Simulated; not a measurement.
Clean, relaxed (100) surface of AlCo, space group Pm-3m (No. 221) (top face towards +c; atoms held fixed, by place in the list: 1, 2, 3):

```
CELL_PARAMETERS angstrom
2.82259 0.00000 0.00000
0.00000 2.82259 0.00000
0.00000 0.00000 24.05646
ATOMIC_POSITIONS crystal
Co 0.50000 0.50000 0.35334
Al 0.00000 0.00000 0.41200
Co 0.50000 0.50000 0.47067
Al 0.00000 0.00000 0.52940
Co 0.50000 0.50000 0.59148
Al 0.00000 0.00000 0.64649
```

Computed with an electronic-structure code, DFT PBEsol, scalar-relativistic, plane waves, PAW. Settings: cutoff 420 eV, Γ-centred mesh 10×10×1 on the computed 6-atom cell, Gaussian smearing of 0.10 eV; no spin polarisation. The cell repeats along c with a dipole correction in the vacuum.

F (atom) is put at the bridge (Al-Al) at (0.00, 0.50) site, one adsorbate per 8.0 Å², and relaxed. E_ads counts from the clean slab and the free adsorbate (spin-polarised where it has unpaired electrons); negative means bound. Heights count from the highest slab atom after relaxation. Bonded neighbours lie within 1.25 times the sum of covalent radii (1.35 for H) and, on that scale, within 12 % of the closest. With the adsorbate the cell is lengthened along c to keep the vacuum.

(1) How strongly does it bind, and where does its anchoring atom end?

(2) How high does its anchoring atom sit over the highest slab atom, and what is the shortest contact with the surface?

(3) The clean face has a work function of 3.89 eV. How does the adsorbate change it?

Each end is the local minimum or symmetric point that its start leads to. The slab is only 7.1 Å thick, so the energies aren't converged with thickness.

Spin polarisation was left out, and a magnetic state may lie lower.

Results:

(1) -6.05 eV; at (0.00, 0.50), 2 bonded neighbours (Al).

(2) 1.26 Å; F–Al 1.89 Å.

(3) By +1.59 eV.

Wall-clock times, where recorded: PBEsol cell relaxation (2 atoms), 3 s on 4 threads; PBEsol single point, 2.4 min on 4 threads; PBEsol relaxation (4 runs, 6 to 7 atoms), 58 s to 3.9 min each on 2 threads. They ran on various Arm Neoverse and Intel Xeon processors (where recorded). Launch command of the longest: `dft run input.yaml --threads 2 --pin off --max-ram 5120MiB --backend cpu --events-out ev --progress --plain --runs-dir out`. The times give a sense of scale, and aren't a controlled comparison. Some hosts were shared, so the times are rough. The program was a development build.
